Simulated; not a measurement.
## Field gradients at the nuclei in SnO2

The cell is a computed structure from the Materials Project (it need not be an observed phase), its atoms then relaxed with r2SCAN in this cell.

Space group Pnnm (No. 58); a = 4.7880, b = 4.8666, c = 3.2409 Å.

| site | Wyckoff | site symmetry | x | y | z |
| --- | --- | --- | --- | --- | --- |
| Sn | 2a | ..2/m | 0.5000 | 0.5000 | 0.5000 |
| O | 4g | ..m | 0.3050 | 0.3087 | 0.0000 |

One atom of each set is listed.

The numbers come from a DFT calculation (r2SCAN, plane waves and PAW, scalar-relativistic, 500 eV cutoff, Γ-centred 7×7×10 k-points, Fermi–Dirac smearing 0.01 eV).

C_Q = eQV_zz/h, which is 24.18 MHz for Q = 1 b and V_zz = 10²¹ V/m²; η = (V_xx − V_yy)/V_zz.

¹⁷O: I = 5/2, Q = -25.58 mb. Nuclear quadrupole moments: year-2017 set (Pyykkö).

| site | atoms | first shell | V_xx, V_yy, V_zz (10²¹ V/m²) | η | C_Q (MHz) |
| --- | --- | --- | --- | --- | --- |
| Sn | 2 | 6 O at 2.09–2.10 Å | 0.52, 4.72, -5.25 | 0.80 | – |
| O | 4 | 3 Sn at 2.09–2.10 Å | 4.92, 6.06, -10.98 | 0.10 | 6.79 |

At O V_zz stands upright on the plane through its three neighbours (within 1°).

Sn has no stable isotope with a ground-state quadrupole moment in the table, so no C_Q is given.

At this cell the r2SCAN pressure is -8 GPa, so with r2SCAN the cell would shrink if it were relaxed. The entry's cell may itself be off. Without spin–orbit coupling (the program notes it for Sn) the gradients can shift by some per cent, and by up to a factor of two, as the program warns. With these PAW files V_zz is typically within 2 to 3 % of all-electron values, but misses above 10 % occur on Sn.

The relaxation (3 steps) took 3.5 min of wall time (3.5 min of CPU time) and 0.74 GiB at its peak, on 1 thread of Arm Neoverse N1 (aarch64; 36 cores open to the job, memory cap 3.0 GiB, no GPU), a shared host with a load of 0.8 a core.
